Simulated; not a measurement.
Input for the program (plane-wave DFT, PAW):

```yaml
crystal:
  lattice:
    - [6.3995739785, 0.0, 0.0]
    - [-3.1997869892, 5.5421936388, 0.0]
    - [0.0, 0.0, 7.3204933559]
  atoms:
    - { symbol: Ca, position: [0.3333333333, 0.6666666667, -3.0476e-06] }
    - { symbol: Ca, position: [0.6666666667, 0.3333333333, 0.4999969524] }
    - { symbol: Ca, position: [0.3333333333, 0.6666666667, 0.5000030476] }
    - { symbol: Ca, position: [0.6666666667, 0.3333333333, 1.0000030476] }
basis:
  ecutwfc: 420
kpoints:
  mp_grid: { grid: [6, 6, 6] }
hamiltonian:
  xc: pbe
scf:
  occupations: { method: gaussian, width: 0.1 }
output:
  forces: true
  stress: true
  eigenvalues: true
relax:
  adjacent_minimum: "off"
  f_tol: 0.02
  max_steps: 60
  cell: { stress_tol: 0.1 }
```

Run as
```bash
dft run input.yaml --threads 2 --pin off --max-ram 5120MiB --backend cpu --events-out ev --progress --plain --runs-dir out
```

The calculation used DFT PBE, scalar-relativistic, plane waves, PAW.

From the run's log, abridged (iterations and final results):

```
SCF iter   1: F=—  HF=-7264.373925 eV  |F-HF|=—  |Δ(HF+E_count)|=         —  Δρ=1.53e-3  dr2=1.14e-2  ethr=1.77e-3  ⟨swp⟩=7.7  Hψ=3346  notcnv=0
SCF iter   2: F=—  HF=-7264.378678 eV  |F-HF|=—  |Δ(HF+E_count)|=   4.75e-3  Δρ=4.77e-4  dr2=8.30e-4  ethr=2.86e-5  ⟨swp⟩=3.4  Hψ=1633  notcnv=0
SCF iter   3: F=—  HF=-7264.379075 eV  |F-HF|=—  |Δ(HF+E_count)|=   3.97e-4  Δρ=2.62e-4  dr2=2.17e-4  ethr=2.08e-6  ⟨swp⟩=2.0  Hψ=1228  notcnv=0
SCF iter   4: F=—  HF=-7264.379051 eV  |F-HF|=—  |Δ(HF+E_count)|=   2.34e-5  Δρ=4.09e-5  dr2=1.25e-5  ethr=5.42e-7  ⟨swp⟩=2.1  Hψ=1146  notcnv=0
SCF iter   5: F=—  HF=-7264.378786 eV  |F-HF|=—  |Δ(HF+E_count)|=   2.66e-4  Δρ=1.15e-5  dr2=7.95e-7  ethr=3.12e-8  ⟨swp⟩=2.6  Hψ=1099  notcnv=0
SCF iter   6: F=-7264.378787 eV  HF=-7264.378787 eV  |F-HF|=3.09e-8  |Δ(HF+E_count)|=   9.58e-7  Δρ=2.43e-6  dr2=3.92e-8  ethr=2.50e-10  ⟨swp⟩=9.1  Hψ=3041  notcnv=0
SCF 1 converged in 6 iterations: F = -7264.378787 eV  dr2 = 3.92e-8
relax step   1: F+E_penalty+E_count = -7264.37878689 eV  Δ(F+E_penalty+E_count) = +0.000e0 eV  max|allowed force component| = 1.272e-17 eV/Å  Δτ_max = 0.0000 Å  P = -0.037 GPa  Ω = 259.641 Å³  (6 SCF iters, dr2 threshold 1.00e-7 eV, accepted)
Crystal: 4 atoms, lattice volume = 259.355 Å³
Basis set: ecut = 420 eV, 5089 PW (Γ), exchange–correlation on 90×90×100 points (8 copies of the dense FFT grid, shifted against one another)
Initial density: handed on by an earlier stage of this run
Initial wavefunctions: those handed on with the density
SCF iter   1: F=—  HF=-7264.380034 eV  |F-HF|=—  |Δ(HF+E_count)|=         —  Δρ=1.14e-4  dr2=8.08e-5  ethr=1.66e-7  ⟨swp⟩=3.4  Hψ=4320  notcnv=0
SCF iter   2: F=—  HF=-7264.379960 eV  |F-HF|=—  |Δ(HF+E_count)|=   7.43e-5  Δρ=2.78e-5  dr2=2.64e-6  ethr=1.66e-7  ⟨swp⟩=2.0  Hψ=782  notcnv=0
SCF iter   3: F=—  HF=-7264.379961 eV  |F-HF|=—  |Δ(HF+E_count)|=   1.23e-6  Δρ=9.54e-6  dr2=6.45e-7  ethr=3.79e-10  ⟨swp⟩=7.6  Hψ=3268  notcnv=0
SCF iter   4: F=-7264.379961 eV  HF=-7264.379961 eV  |F-HF|=1.96e-9  |Δ(HF+E_count)|=   9.86e-8  Δρ=1.63e-6  dr2=1.85e-8  ethr=3.79e-10  ⟨swp⟩=3.1  Hψ=2549  notcnv=0
SCF 2 converged in 4 iterations: F = -7264.379961 eV  dr2 = 1.85e-8
relax step   2: F+E_penalty+E_count = -7264.37996093 eV  Δ(F+E_penalty+E_count) = -1.174e-3 eV  max|allowed force component| = 3.759e-17 eV/Å  Δτ_max = 0.0000 Å  P = -0.021 GPa  Ω = 259.355 Å³  energy of the carried Pulay correction = +6.956e-6 eV  (4 SCF iters, dr2 threshold 1.52e-7 eV, accepted)
Crystal: 4 atoms, lattice volume = 258.932 Å³
Basis set: ecut = 420 eV, 5041 PW (Γ), exchange–correlation on 90×90×100 points (8 copies of the dense FFT grid, shifted against one another)
SCF iter   1: F=—  HF=-7264.380595 eV  |F-HF|=—  |Δ(HF+E_count)|=         —  Δρ=1.07e-4  dr2=7.44e-5  ethr=1.63e-7  ⟨swp⟩=3.4  Hψ=4336  notcnv=0
SCF iter   2: F=—  HF=-7264.380523 eV  |F-HF|=—  |Δ(HF+E_count)|=   7.14e-5  Δρ=2.67e-5  dr2=3.01e-6  ethr=1.63e-7  ⟨swp⟩=2.0  Hψ=782  notcnv=0
SCF iter   3: F=—  HF=-7264.380330 eV  |F-HF|=—  |Δ(HF+E_count)|=   1.94e-4  Δρ=9.63e-6  dr2=7.27e-7  ethr=7.53e-9  ⟨swp⟩=2.0  Hψ=1213  notcnv=0
SCF iter   4: F=-7264.380330 eV  HF=-7264.380330 eV  |F-HF|=4.95e-9  |Δ(HF+E_count)|=   1.13e-7  Δρ=1.87e-6  dr2=2.29e-8  ethr=9.55e-11  ⟨swp⟩=4.0  Hψ=2700  notcnv=0
SCF 3 converged in 4 iterations: F = -7264.380330 eV  dr2 = 2.29e-8
relax step   3: F+E_penalty+E_count = -7264.38032953 eV  Δ(F+E_penalty+E_count) = -3.686e-4 eV  max|allowed force component| = 3.412e-17 eV/Å  Δτ_max = 0.0000 Å  P = -0.001 GPa  Ω = 258.932 Å³  energy of the carried Pulay correction = +1.779e-5 eV  (4 SCF iters, dr2 threshold 3.82e-8 eV, accepted)
Initial wavefunctions: pseudopotential atomic-orbital guess (no wavefunctions were taken with the density)
SCF iter   1: F=—  HF=-7264.380561 eV  |F-HF|=—  |Δ(HF+E_count)|=         —  Δρ=4.40e-6  dr2=2.64e-8  ethr=9.70e-8  ⟨swp⟩=5.7  Hψ=5835  notcnv=0
SCF iter   2: F=—  HF=-7264.380313 eV  |F-HF|=—  |Δ(HF+E_count)|=   2.48e-4  Δρ=8.17e-7  dr2=6.17e-9  ethr=6.61e-11  ⟨swp⟩=3.2  Hψ=1482  notcnv=0
SCF iter   3: F=—  HF=-7264.380313 eV  |F-HF|=—  |Δ(HF+E_count)|=   1.71e-9  Δρ=3.34e-7  dr2=9.28e-10  ethr=1.54e-11  ⟨swp⟩=2.0  Hψ=785  notcnv=0
SCF iter   4: F=-7264.380313 eV  HF=-7264.380313 eV  |F-HF|=1.82e-12  |Δ(HF+E_count)|=  1.64e-10  Δρ=8.30e-8  dr2=2.12e-11  ethr=1.00e-12  ⟨swp⟩=3.6  Hψ=2649  notcnv=0
SCF 4 converged in 4 iterations: F = -7264.380313 eV  dr2 = 2.12e-11
SCF converged after 4 iterations
Free energy (F): -7264.380313 eV
Harris-Foulkes:  -7264.380313 eV  (|F-HF|=1.82e-12)
Internal energy: -7264.347203 eV  (E = F + TS)
E sigma→0 (E₀):  -7264.363758 eV
Entropy (-TS):   -0.033110 eV (-8.278 meV/atom)
Fermi energy:    2.330513 eV
--- Per-component energies (eV) ---
  E_band       = -828.843585
  E_kinetic    = 1096.560643
  E_local      = -4198.491966  (includes V_loc(G=0)·N_el)
  E_nonlocal   = 254.913906
  E_hartree    = 1474.227697
  E_xc         = -539.782354
  E_vxc        = -672.491355  (∫ρ·V_xc dr)
  E_paw        = -3432.815089  (= ΣΔE_a)
  E_vpaw       = -257.790285  (= ΣTr[D̂ρ^β])
  E_aug_tail   = -0.000024  (compensation charges beyond the density's cutoff)
  E_ewald      = -1918.960016
  E_smearing   = -0.033110  (= −TS)
--- Forces (eV/Å), atoms counted from 1 ---
  atom   1  Ca     0.00000000     0.00000000     0.00000000
  atom   2  Ca     0.00000000     0.00000000     0.00000000
  atom   3  Ca     0.00000000     0.00000000     0.00000000
  atom   4  Ca     0.00000000     0.00000000     0.00000000
--- Stress (GPa, compression-positive) ---
       -0.004052       0.000000       0.000000
        0.000000      -0.004052       0.000000
        0.000000       0.000000       0.005548
  P = ⅓ Tr σ = -0.0009 GPa (-0.009 kbar)
--- Band table (eV; the first three rows and the last of 28) ---
  k-point 0: bands = ["-40.4728", "-40.4616", "-40.4593", "-40.4483", "-21.4960", "-21.4960", "-21.4802", "-21.4802", "-21.4802", "-21.4589", "-21.4141", "-21.4141", "-21.4012", "-21.4012", "-21.3362", "-21.3213", "-0.9483", "1.6191", "2.1023", "2.5447", "2.7536", "2.7536", "2.7890", "2.7890"]
  k-point 1: bands = ["-40.4721", "-40.4623", "-40.4586", "-40.4491", "-21.4949", "-21.4949", "-21.4812", "-21.4812", "-21.4707", "-21.4498", "-21.4133", "-21.4133", "-21.4021", "-21.4021", "-21.3460", "-21.3307", "-0.8563", "1.0838", "2.5948", "2.6763", "2.7630", "2.7630", "2.7962", "2.7962"]
  k-point 2: bands = ["-40.4700", "-40.4644", "-40.4566", "-40.4511", "-21.4920", "-21.4920", "-21.4841", "-21.4841", "-21.4446", "-21.4248", "-21.4109", "-21.4109", "-21.4044", "-21.4044", "-21.3726", "-21.3561", "-0.5857", "0.4184", "2.7851", "2.7851", "2.8074", "2.8074", "3.0635", "3.0665"]
  k-point 27: bands = ["-40.4605", "-40.4605", "-40.4605", "-40.4605", "-21.4968", "-21.4968", "-21.4481", "-21.4481", "-21.4481", "-21.4481", "-21.3996", "-21.3996", "-21.3996", "-21.3996", "-21.3990", "-21.3990", "1.0745", "1.0745", "1.0745", "1.0745", "2.0985", "2.0985", "3.1044", "3.1044"]
--- Relaxed structure (3 steps of the walk, 3 accepted, 1 SCFs on fresh bases) ---
  F+E_penalty+E_count = -7264.38031330 eV   max|allowed force component| = 1.561e-17 eV/Å   (the final SCF, on the basis selected at the relaxed cell)
  cell:  # Å, volume = 258.9324 Å³
    - [6.41211474, 0.0, 0.0]
    - [-3.20605737, 5.55305426, 0.0]
    - [0.0, 0.0, 7.27198965]
  atoms:
    - { symbol: Ca, position: [0.33333333, 0.66666666, 0.0] }
    - { symbol: Ca, position: [0.66666666, 0.33333333, 0.49999999] }
    - { symbol: Ca, position: [0.33333333, 0.66666666, 0.49999999] }
    - { symbol: Ca, position: [0.66666666, 0.33333333, 0.99999999] }
```

The relaxation met its thresholds.

Time: 14 s on 2 threads of Intel(R) Xeon(R) Platinum 8488C (Sapphire Rapids), on a shared host, peak memory 0.59 GiB.